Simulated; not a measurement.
RbAsF$_{6}$: input, output and frames of a trajectory

Theory: DFT PBE, scalar-relativistic, plane waves, PAW. Settings: plane waves to 420 eV, k-mesh 2×2×2 (shifted by 0.5, 0.5, 0.5 steps), Fermi–Dirac smearing 0.22 eV. The mesh is coarse. No spin polarisation.

16 atoms, starting at 1.10 times the perfect crystal's volume (space group R-3, the cell as given, not relaxed at this level); constant energy, velocities drawn at 2600 K, fixed cell; 58 steps of 4 fs. The run is short and not equilibrated. The time step is on the long side.

The calculation finished and met its thresholds.

Command:
```bash
dft run input.yaml --threads 4 --pin off --max-ram 5120MiB --backend cpu --events-out ev --progress --plain --runs-dir out
```

Input:
```yaml
crystal:
  lattice:
    - [-3.8374588018, -2.2155578722, 5.1116042694]
    - [3.8374588018, -2.2155578722, 5.1116042694]
    - [0.0, 4.4311157445, 5.1116042694]
  atoms:
    - { symbol: Rb, position: [0.25, 0.25, 0.25] }
    - { symbol: Rb, position: [0.75, 0.75, 0.75] }
    - { symbol: As, position: [0.0, 0.0, 0.0] }
    - { symbol: As, position: [0.5, 0.5, 0.5] }
    - { symbol: F, position: [0.71710449, 0.08250715, 0.99490765] }
    - { symbol: F, position: [0.21710449, 0.58250715, 0.49490765] }
    - { symbol: F, position: [0.99490765, 0.71710449, 0.08250715] }
    - { symbol: F, position: [0.49490765, 0.21710449, 0.58250715] }
    - { symbol: F, position: [0.41749285, 0.50509235, 0.78289551] }
    - { symbol: F, position: [0.91749285, 0.00509235, 0.28289551] }
    - { symbol: F, position: [0.50509235, 0.78289551, 0.41749285] }
    - { symbol: F, position: [0.00509235, 0.28289551, 0.91749285] }
    - { symbol: F, position: [0.78289551, 0.41749285, 0.50509235] }
    - { symbol: F, position: [0.28289551, 0.91749285, 0.00509235] }
    - { symbol: F, position: [0.08250715, 0.99490765, 0.71710449] }
    - { symbol: F, position: [0.58250715, 0.49490765, 0.21710449] }
basis:
  ecutwfc: 420
kpoints:
  mp_grid: { grid: [2, 2, 2], shift: [0.5, 0.5, 0.5] }
hamiltonian:
  xc: pbe
scf:
  occupations: { method: fermi_dirac, width: 0.2241 }
  lower_state_search: "off"
  convergence: { dr2_threshold: 1.0e-07 }
output:
  forces: true
  stress: true
md:
  timestep: 4.0
  n_steps: 58
  ensemble: nve
  temperature: 2600.0
  initial_velocities: maxwell_boltzmann
  seed: 82271
```

Output (its end):
```
...
SCF converged after 9 iterations
Free energy (F): -25951.261966 eV
Harris-Foulkes:  -25951.261966 eV  (|F-HF|=9.73e-9)
Internal energy: -25951.261732 eV  (E = F + TS)
E sigma→0 (E₀):  -25951.261849 eV
Entropy (-TS):   -0.000234 eV (-0.015 meV/atom)
Fermi energy:    3.005829 eV
--- Per-component energies (eV) ---
  E_band       = -1506.269049
  E_kinetic    = 3072.261849
  E_local      = -16114.857819  (includes V_loc(G=0)·N_el)
  E_nonlocal   = -96.829130
  E_hartree    = 6860.544059
  E_xc         = -1372.100908
  E_vxc        = -1654.357009  (∫ρ·V_xc dr)
  E_paw        = -11331.684868  (= ΣΔE_a)
  E_vpaw       = -433.598610  (= ΣTr[D̂ρ^β])
  E_aug_tail   = 0.024675  (compensation charges beyond the density's cutoff)
  E_ewald      = -6968.619590
  E_smearing   = -0.000234  (= −TS)
  E_closure    = 0.000000  (closes the sum)
  Σ components = -25951.261966   (vs F -25951.261966, Δ=0.00e0)
--- Forces (eV/Å), atoms counted from 1 ---
  atom   1  Rb     0.23528568    -0.10597103    -0.98386999
  atom   2  Rb     0.23163215     0.45075519     0.76138625
  atom   3  As     1.21290510     4.27966402     2.26163339
  atom   4  As    -1.02336839    -3.26010895    -2.67727911
  atom   5  F     -0.91592378    -0.29688035     0.29067164
  atom   6  F     -0.70519302    -0.51563809     0.07014041
  atom   7  F      0.10827509    -1.68724843    -0.68327270
  atom   8  F      0.30556049    -0.00071514     2.04189814
  atom   9  F     -0.18549375     2.82345951     1.32014856
  atom  10  F     -0.39384231     0.12908012    -0.52673413
  atom  11  F      0.69681726    -0.08924326    -0.22004329
  atom  12  F      0.46940727    -1.94253961    -1.81152025
  atom  13  F     -0.64560648     0.10086992    -0.15225913
  atom  14  F     -0.35233233     0.39016613     0.60960227
  atom  15  F      0.38089105    -0.59676901    -0.22840669
  atom  16  F      0.58084716     0.32114974    -0.07209176
  max |Σ_I F_I| component: 1.39e-4 eV/Å
--- Stress (GPa, compression-positive) ---
        1.553080      -0.648420      -2.209943
       -0.648419       4.714010       2.859417
       -2.209944       2.859416       3.827508
  P = ⅓ Tr σ = 3.3649 GPa (33.649 kbar)
--- MD trajectory: 58 steps, t = 0.0 → 232.0 fs ---
  final state: T = 1830.4 K   F+E_penalty+E_count = -25951.26196610 eV   E_kin = 3.548957 eV
  conserved energy: peak-to-peak 5.144e-2 eV (3.215e-3 eV/atom) over 232.0 fs
```

Frames along the run (Å, eV/Å; dE is the potential energy from the first frame):

```xyz
16
Lattice="-3.837 -2.216 5.112 3.837 -2.216 5.112 0.000 4.431 5.112" Properties=species:S:1:pos:R:3:forces:R:3 pbc="T T T" time_fs=0.00 dE_eV=0.0000 T_K=2600
Rb    0.000    0.000    3.834    0.000    0.000    0.000
Rb    0.000    0.000   11.501    0.000    0.000    0.000
As    0.000    0.000    0.000    0.000    0.000    0.000
As    0.000    0.000    7.667    0.000    0.000    0.000
F    -2.435    2.637    9.173   -0.665   -0.189    0.459
F     1.402    0.421    6.617   -0.665   -0.189    0.459
F    -1.066   -3.427    9.173    0.496   -0.482    0.459
F    -1.066    1.004    6.617    0.496   -0.482    0.459
F     0.336    1.425    8.718   -0.169   -0.671   -0.459
F    -3.501   -0.790    6.162   -0.169   -0.671   -0.459
F     1.066   -1.004    8.718   -0.496    0.482   -0.459
F     1.066    3.427    6.162   -0.496    0.482   -0.459
F    -1.402   -0.421    8.718    0.665    0.189   -0.459
F     2.435   -2.637    6.162    0.665    0.189   -0.459
F     3.501    0.790    9.173    0.169    0.671    0.459
F    -0.336   -1.425    6.617    0.169    0.671    0.459
16
Lattice="-3.837 -2.216 5.112 3.837 -2.216 5.112 0.000 4.431 5.112" Properties=species:S:1:pos:R:3:forces:R:3 pbc="T T T" time_fs=16.00 dE_eV=2.0972 T_K=1542
Rb   -0.069   -0.053    3.885    0.251   -0.032   -0.105
Rb    0.002   -0.016   11.558    0.003    0.018    0.005
As    0.172    0.045    0.045   -4.717   -1.359   -4.460
As    0.051   -0.065    7.642   -3.464    1.895   -2.615
F    -2.550    2.893    9.058    0.552   -0.996    0.225
F     1.138    0.473    6.316    0.374   -0.796    1.207
F    -1.101   -3.221    9.237    1.510   -0.576    0.242
F    -1.136    0.961    6.718    0.189   -0.210   -0.569
F     0.257    1.349    8.700    0.536    0.234   -0.290
F    -3.272   -0.955    6.178    1.238    2.450    2.283
F     1.102   -0.858    8.643    2.096   -1.555    1.093
F     1.022    3.220    6.007    0.492    0.607    0.045
F    -1.358   -0.420    8.553   -1.003   -0.453    1.834
F     2.482   -2.329    5.956   -0.515   -0.760    2.159
F     3.298    0.906    9.265    1.262    0.422   -0.553
F    -0.462   -1.632    6.815    1.195    1.110   -0.501
16
Lattice="-3.837 -2.216 5.112 3.837 -2.216 5.112 0.000 4.431 5.112" Properties=species:S:1:pos:R:3:forces:R:3 pbc="T T T" time_fs=36.00 dE_eV=2.7600 T_K=1196
Rb   -0.146   -0.120    3.940    0.114   -0.015   -0.946
Rb    0.005   -0.035   11.627   -0.022   -0.165   -0.376
As    0.197    0.093   -0.036   -2.400    2.977    1.924
As   -0.012   -0.095    7.547   -1.290   -0.496    3.053
F    -2.590    3.030    8.963    1.291   -1.481    0.303
F     0.901    0.406    6.145    1.650   -0.452    1.037
F    -0.889   -3.065    9.358    0.488   -0.232    0.107
F    -1.217    0.890    6.738   -0.605    0.381   -0.673
F     0.253    1.292    8.625    0.523    0.369   -0.328
F    -2.867   -0.942    6.406   -1.341   -1.754   -1.942
F     1.362   -0.842    8.616   -1.382    0.603   -1.461
F     1.035    3.101    5.808    0.099    1.554   -0.113
F    -1.415   -0.478    8.634    0.795    0.149    0.663
F     2.508   -2.080    6.056    1.003   -1.089    1.297
F     3.239    1.101    9.265    0.154   -0.637   -1.430
F    -0.411   -1.706    6.965    0.922    0.289   -1.116
16
Lattice="-3.837 -2.216 5.112 3.837 -2.216 5.112 0.000 4.431 5.112" Properties=species:S:1:pos:R:3:forces:R:3 pbc="T T T" time_fs=52.00 dE_eV=1.9494 T_K=1606
Rb   -0.204   -0.174    3.957    0.141    0.164   -0.819
Rb    0.006   -0.056   11.672   -0.121   -0.101   -0.523
As    0.129    0.212   -0.053    2.285   -2.101    2.637
As   -0.113   -0.123    7.554    0.926    0.943    2.038
F    -2.458    2.932    8.933    0.002   -1.233    0.553
F     0.918    0.283    6.167    0.443    0.255    0.829
F    -0.659   -2.945    9.456   -1.937    1.965   -0.534
F    -1.342    0.871    6.661    0.647   -0.619    0.510
F     0.321    1.304    8.522   -0.359    0.314   -0.333
F    -2.697   -1.128    6.367   -1.597   -0.389   -1.501
F     1.424   -0.778    8.427   -1.554    0.252   -0.326
F     1.065    3.208    5.639   -0.390    0.655    0.033
F    -1.387   -0.519    8.818    1.238    0.282   -0.981
F     2.643   -2.030    6.332    1.033   -0.763   -1.178
F     3.243    1.202    9.088   -0.158    0.834    0.267
F    -0.240   -1.720    6.931   -0.598   -0.459   -0.672
16
Lattice="-3.837 -2.216 5.112 3.837 -2.216 5.112 0.000 4.431 5.112" Properties=species:S:1:pos:R:3:forces:R:3 pbc="T T T" time_fs=72.00 dE_eV=3.4218 T_K=862
Rb   -0.269   -0.235    3.950    0.382    0.197    0.079
Rb    0.003   -0.084   11.705   -0.090    0.161   -0.847
As    0.108    0.295   -0.012    0.885   -1.228   -3.647
As   -0.190   -0.125    7.627    2.954    0.709   -3.495
F    -2.314    2.632    8.972   -1.133    0.957   -0.489
F     1.006    0.197    6.292   -0.690    1.307   -1.343
F    -0.603   -2.605    9.553    0.489   -2.136    1.091
F    -1.403    0.743    6.647    0.289   -0.463    0.502
F     0.337    1.395    8.350   -0.807    0.587    0.303
F    -2.655   -1.300    6.180    1.744    3.513    2.317
F     1.294   -0.694    8.210    1.616   -1.614    3.270
F     1.054    3.339    5.445   -0.246   -3.133    0.818
F    -1.186   -0.524    8.917   -1.193    0.137    0.435
F     2.934   -2.104    6.495   -1.600   -0.427   -0.850
F     3.204    1.462    8.924   -0.995    0.748    1.440
F    -0.152   -1.776    6.788   -1.604    0.687    0.416
16
Lattice="-3.837 -2.216 5.112 3.837 -2.216 5.112 0.000 4.431 5.112" Properties=species:S:1:pos:R:3:forces:R:3 pbc="T T T" time_fs=88.00 dE_eV=2.2821 T_K=1434
Rb   -0.309   -0.277    3.944    0.415    0.250    0.093
Rb   -0.003   -0.102   11.705   -0.061    0.037   -0.990
As    0.152    0.308   -0.057    3.706   -0.796    2.333
As   -0.144   -0.108    7.596    3.066   -0.558    0.033
F    -2.349    2.491    8.962   -0.409    1.226   -0.566
F     0.996    0.283    6.268   -0.134    0.197    0.031
F    -0.536   -2.548    9.748    0.419   -1.392    0.434
F    -1.405    0.591    6.705   -0.137    1.772   -0.128
F     0.244    1.534    8.244   -0.139   -0.817    0.213
F    -2.516   -1.072    6.227   -2.704   -1.797   -1.760
F     1.313   -0.793    8.395   -0.515    0.246    0.445
F     0.990    3.115    5.390   -1.121    0.739    0.538
F    -1.125   -0.496    8.995   -0.081    0.517   -0.926
F     3.004   -2.223    6.475   -0.804    0.090   -0.822
F     3.036    1.772    8.969   -1.524   -0.611    0.067
F    -0.283   -1.734    6.724    0.022    0.899    1.004
16
Lattice="-3.837 -2.216 5.112 3.837 -2.216 5.112 0.000 4.431 5.112" Properties=species:S:1:pos:R:3:forces:R:3 pbc="T T T" time_fs=108.00 dE_eV=3.1515 T_K=994
Rb   -0.341   -0.319    3.937    0.561    0.358   -0.169
Rb   -0.013   -0.125   11.668   -0.175   -0.110   -0.599
As    0.314    0.258   -0.038   -6.364   -3.658   -1.358
As    0.019   -0.092    7.562   -1.817    1.623    2.532
F    -2.445    2.508    8.833    0.237    0.118   -0.202
F     0.985    0.424    6.217    0.956   -0.640    0.165
F    -0.427   -2.622   10.033   -1.306    1.541   -1.471
F    -1.405    0.655    6.766    0.313    0.163   -0.474
F     0.124    1.581    8.162    1.298   -0.273    0.747
F    -2.668   -1.034    6.085    3.694   -0.081    3.138
F     1.275   -0.880    8.700   -0.508    1.108   -1.764
F     0.751    2.950    5.396    0.596    1.459   -0.622
F    -1.071   -0.391    8.950    0.108   -0.104   -0.457
F     2.948   -2.359    6.338   -0.170    0.286    0.754
F     2.652    2.078    9.079    1.651   -0.722   -0.084
F    -0.439   -1.567    6.797    0.925   -1.066   -0.135
16
Lattice="-3.837 -2.216 5.112 3.837 -2.216 5.112 0.000 4.431 5.112" Properties=species:S:1:pos:R:3:forces:R:3 pbc="T T T" time_fs=124.00 dE_eV=3.3455 T_K=897
Rb   -0.350   -0.341    3.928    0.460    0.377    0.058
Rb   -0.026   -0.146   11.618   -0.163   -0.127   -0.534
As    0.276    0.134   -0.031   -4.721    5.848   -0.465
As    0.104   -0.036    7.608   -3.123    1.083   -1.403
F    -2.505    2.553    8.712   -0.749   -0.318    1.527
F     1.089    0.454    6.214    0.299   -0.778    0.852
F    -0.460   -2.525   10.105    0.895   -1.016   -0.224
F    -1.357    0.778    6.756    0.794   -0.345   -0.609
F     0.196    1.578    8.197    1.556    1.006    0.956
F    -2.526   -1.145    6.192   -0.682   -2.202   -0.895
F     1.183   -0.805    8.726    1.656    0.228   -0.664
F     0.627    2.973    5.331    1.751   -2.317   -0.488
F    -1.029   -0.313    8.853   -1.599   -0.306    1.385
F     2.872   -2.423    6.309   -0.001    0.443    1.270
F     2.528    2.214    9.153    1.921   -1.177   -0.630
F    -0.425   -1.536    6.865    1.707   -0.399   -0.137
16
Lattice="-3.837 -2.216 5.112 3.837 -2.216 5.112 0.000 4.431 5.112" Properties=species:S:1:pos:R:3:forces:R:3 pbc="T T T" time_fs=144.00 dE_eV=1.2679 T_K=1950
Rb   -0.343   -0.353    3.920    0.195    0.432    0.323
Rb   -0.049   -0.176   11.534   -0.126    0.141   -0.276
As    0.047    0.158   -0.032    3.555   -0.534    2.973
As    0.075    0.083    7.626    0.191   -0.508    0.868
F    -2.691    2.566    8.799    0.261    0.216    0.219
F     1.269    0.368    6.349   -0.193    0.144    0.258
F    -0.375   -2.556   10.146    0.348   -0.227    0.351
F    -1.159    0.868    6.654   -0.001   -0.137   -0.162
F     0.514    1.677    8.376   -0.869   -1.132   -0.539
F    -2.414   -1.599    6.241   -1.695   -0.591   -1.060
F     1.319   -0.663    8.653    0.068    0.323    0.216
F     0.687    2.822    5.154   -1.205    1.858   -0.077
F    -1.169   -0.248    8.891    0.903    0.307   -0.901
F     2.793   -2.434    6.452    0.344    0.217   -0.587
F     2.645    2.174    9.118   -1.768   -1.136   -1.681
F    -0.135   -1.552    6.931   -0.010    0.627    0.077
16
Lattice="-3.837 -2.216 5.112 3.837 -2.216 5.112 0.000 4.431 5.112" Properties=species:S:1:pos:R:3:forces:R:3 pbc="T T T" time_fs=160.00 dE_eV=2.8357 T_K=1160
Rb   -0.330   -0.349    3.924    0.102    0.379    0.413
Rb   -0.072   -0.196   11.457   -0.035    0.365    0.136
As   -0.063    0.173    0.037    1.229   -4.738   -2.604
As    0.048    0.166    7.655    4.538   -1.748    1.143
F    -2.811    2.604    8.910    1.437    0.912   -1.365
F     1.392    0.313    6.498   -0.091    1.254   -1.006
F    -0.254   -2.591   10.224   -0.848    1.582    0.490
F    -0.996    0.925    6.533   -0.922    0.153   -0.224
F     0.664    1.641    8.465   -2.980   -0.328   -0.866
F    -2.541   -2.062    6.151    1.719    1.816    2.430
F     1.483   -0.525    8.637   -1.086   -0.235    1.038
F     0.609    2.875    4.992   -1.870   -0.395    0.000
F    -1.208   -0.165    8.840    0.576    0.078   -0.705
F     2.767   -2.409    6.518   -0.724    0.119   -0.571
F     2.637    2.003    8.944    0.842    0.864    1.764
F     0.123   -1.495    6.995   -1.888   -0.080   -0.074
16
Lattice="-3.837 -2.216 5.112 3.837 -2.216 5.112 0.000 4.431 5.112" Properties=species:S:1:pos:R:3:forces:R:3 pbc="T T T" time_fs=180.00 dE_eV=2.1565 T_K=1499
Rb   -0.310   -0.327    3.944    0.073    0.515    0.290
Rb   -0.100   -0.205   11.368    0.249    0.703    0.398
As   -0.108    0.040    0.035    3.370    1.884   -0.231
As    0.194    0.183    7.703    0.874   -0.923   -2.374
F    -2.758    2.781    8.892   -0.215   -0.464    0.935
F     1.516    0.446    6.534   -0.452    0.511   -0.007
F    -0.223   -2.519   10.397   -0.197   -2.447   -0.036
F    -0.900    0.983    6.398    0.605   -1.019    1.302
F     0.416    1.652    8.488   -0.369    1.980    0.448
F    -2.525   -2.358    6.348   -1.119    0.902   -0.667
F     1.507   -0.401    8.787   -0.879   -0.418    0.383
F     0.237    2.848    4.793    0.952   -2.104    0.727
F    -1.198   -0.063    8.693   -0.319   -0.610    0.364
F     2.621   -2.360    6.497    0.001   -0.103   -0.866
F     2.671    1.937    8.952   -1.698    1.948   -0.354
F     0.141   -1.432    7.060   -0.875   -0.354   -0.312
16
Lattice="-3.837 -2.216 5.112 3.837 -2.216 5.112 0.000 4.431 5.112" Properties=species:S:1:pos:R:3:forces:R:3 pbc="T T T" time_fs=196.00 dE_eV=2.2111 T_K=1470
Rb   -0.292   -0.293    3.970    0.118    1.068    0.114
Rb   -0.116   -0.191   11.308    0.447    0.660    0.315
As   -0.039   -0.035    0.000   -0.107   -0.309    0.540
As    0.348    0.170    7.673   -4.350    2.159    1.076
F    -2.718    2.878    8.969   -0.319   -1.596    0.670
F     1.568    0.639    6.537    0.364   -0.471    0.557
F    -0.233   -2.742   10.544    0.217    0.160    0.090
F    -0.760    0.900    6.453   -0.027   -0.509    0.087
F     0.128    1.866    8.532    1.167   -2.177   -0.981
F    -2.599   -2.437    6.483   -1.169    0.051   -1.819
F     1.401   -0.365    8.973   -0.159   -0.052   -0.699
F    -0.003    2.600    4.710    0.986    1.767    0.685
F    -1.217   -0.059    8.618    0.935   -0.586    0.238
F     2.485   -2.341    6.374    0.769   -0.955   -0.525
F     2.548    2.140    8.982    0.309    0.843   -0.019
F     0.016   -1.429    7.071    0.818   -0.054   -0.328
16
Lattice="-3.837 -2.216 5.112 3.837 -2.216 5.112 0.000 4.431 5.112" Properties=species:S:1:pos:R:3:forces:R:3 pbc="T T T" time_fs=216.00 dE_eV=2.7284 T_K=1210
Rb   -0.263   -0.211    4.006    0.261    0.381   -0.284
Rb   -0.117   -0.147   11.247    0.542    0.687    0.575
As    0.014   -0.141   -0.025   -6.157    1.637   -0.417
As    0.368    0.225    7.687   -2.813   -0.552    0.949
F    -2.677    2.740    9.132    1.149   -0.787   -1.238
F     1.678    0.793    6.649   -0.479   -1.019    1.101
F    -0.203   -2.916   10.757    0.624    1.515    0.016
F    -0.656    0.752    6.456   -1.577    0.840   -2.022
F    -0.028    1.815    8.437    1.456   -0.270   -0.127
F    -2.822   -2.548    6.401    2.282   -1.146    1.471
F     1.255   -0.334    9.079    1.077   -0.115   -0.865
F    -0.113    2.560    4.716    0.939    1.156   -0.514
F    -1.118   -0.162    8.591   -0.634   -0.562    0.902
F     2.418   -2.511    6.155   -0.106   -1.418    0.632
F     2.452    2.520    8.991    1.758   -0.744   -0.109
F     0.014   -1.430    7.031    1.677    0.399   -0.070
16
Lattice="-3.837 -2.216 5.112 3.837 -2.216 5.112 0.000 4.431 5.112" Properties=species:S:1:pos:R:3:forces:R:3 pbc="T T T" time_fs=232.00 dE_eV=1.5088 T_K=1830
Rb   -0.232   -0.131    4.026    0.235   -0.106   -0.984
Rb   -0.101   -0.089   11.217    0.232    0.451    0.761
As   -0.114   -0.169   -0.044    1.213    4.280    2.262
As    0.273    0.245    7.723   -1.023   -3.260   -2.677
F    -2.535    2.491    9.142   -0.916   -0.297    0.291
F     1.722    0.782    6.876   -0.705   -0.516    0.070
F    -0.102   -2.843   10.933    0.108   -1.687   -0.683
F    -0.757    0.728    6.247    0.306   -0.001    2.042
F     0.035    1.745    8.349   -0.185    2.823    1.320
F    -2.795   -2.760    6.419   -0.394    0.129   -0.527
F     1.271   -0.324    9.043    0.697   -0.089   -0.220
F    -0.070    2.658    4.644    0.469   -1.943   -1.812
F    -1.098   -0.320    8.680   -0.646    0.101   -0.152
F     2.358   -2.834    6.060   -0.352    0.390    0.610
F     2.608    2.738    8.995    0.381   -0.597   -0.228
F     0.236   -1.373    6.986    0.581    0.321   -0.072
```

Wall times with 16 atoms in the input: PBE single point, 4 s; PBE dynamics run, 4.8 min. They ran on 4 threads (processor not recorded). This isn't a like-for-like benchmark. The program was a development build.
